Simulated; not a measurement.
**Convergence of Sn**

```yaml
crystal:
  lattice:
    - [0.00000, 3.28499, 3.28499]
    - [3.28499, 0.00000, 3.28499]
    - [3.28499, 3.28499, 0.00000]
  atoms:
    - { symbol: Sn, position: [0.50000, 0.50000, 0.50000] }
    - { symbol: Sn, position: [0.75000, 0.75000, 0.75000] }
```

Atoms are numbered in the order listed.

The cell is the one relaxed in the Materials Project (mp-117), not relaxed further here; entries there can be hypothetical.

No spin–orbit coupling, which matters for the heavy atoms here.

All numbers below come from an electronic-structure code, DFT, r2SCAN, all-electron LAPW, scalar-relativistic.

Sampling and basis: a Γ-centred 9×9×9 k mesh, Fermi–Dirac smearing of 0.08 eV, basis error target 1 meV/atom, no spin polarisation. One setting is then changed at a time.

| filling | energy at zero smearing less the base's (meV/atom) | P (GPa) | cutoff chosen (eV) |
| --- | --- | --- | --- |
| Fermi–Dirac 0.08 eV (base) | 0.0 | -0.04 | 247 |
| tetrahedron | -0.1 | – | 247 |
| cold 0.15 eV | -0.1 | -0.07 | 247 |
| Gaussian 0.2 eV | 0.0 | -0.04 | 247 |
| Fermi–Dirac 0.01 eV | -0.1 | -0.07 | 247 |
| Fermi–Dirac 0.28 eV | 6.5 | 0.18 | 247 |

Time and hardware: 6 timed runs behind this (inputs of 2 atoms) took 11 to 27 s of wall time each (median 12 s), on one thread of Arm Neoverse V1 (where recorded). Some hosts were shared, so the times are rough. The program was a development build.
